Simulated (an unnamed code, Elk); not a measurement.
**GeAs: levels along high-symmetry lines**

```
Ge As
1.0
    -1.85750    1.85750    2.91600
     1.85750   -1.85750    2.91600
     1.85750    1.85750   -2.91600
Ge As
1 1
Direct
  0.00000 0.00000 0.00000
  0.41400 0.41400 0.00000
```

Atoms are numbered in the order listed.

The cell comes from COD entry 1528444, which wasn't checked; take it as a given geometry.

Theory: Elk 11.2.3 with local patches, DFT, PBE, all-electron APW+lo, Dirac cores, scalar-relativistic bands.

Numerical set-up: a Γ-centred 12×12×12 k mesh, Fermi–Dirac smearing of 0.0272 eV, R·Kmax = 8 on the mean sphere radius, lmax = 10, no spin polarisation; the unnamed code's LAPW agrees with Elk's plain run of this crystal in finding no gap (where the two part, Elk's levels and gaps are left out).

Points in fractions of the reciprocal vectors of this cell: Γ (0, 0, 0), X (0, 0, 0.5), P (0.25, 0.25, 0.25), N (0, 0.5, 0), M (0.5, 0.5, -0.5), S (0.351, 0.649, -0.351), S0 (-0.351, 0.351, 0.351). The path runs Γ–X–P–N–Γ–M–S–S0–Γ. Energies are in eV from the Fermi level; (×n) counts levels within 4 meV of each other, which need not be degenerate by symmetry.

Task: List the levels at X between -14 and 8 eV.

Result: -10.86, -6.67, -6.20, -3.89, -2.90, 1.75, 7.02.

Task: List the levels at S between -14 and 8 eV.

Result: -10.99, -8.94, -5.45, -2.14, -0.40, 4.70, 5.64, 7.10, 7.88.

Task: List the levels at S0 between -14 and 8 eV.

Result: -10.99, -8.94, -5.45, -2.14, -0.40, 4.70, 5.64, 7.10, 7.88.

Task: What is the band gap?

Result: none: with an odd electron count and no spin polarisation the bands can't all be full, a metal in this set-up (in compounds, spin order or a distortion in a larger cell can open a gap).

Wall times with 2 atoms in the input: unnamed code, 2.6 min, on one thread of Arm Neoverse V1. Time covers all that its run computed. The hosts were shared with other jobs. The unnamed code was a development build.
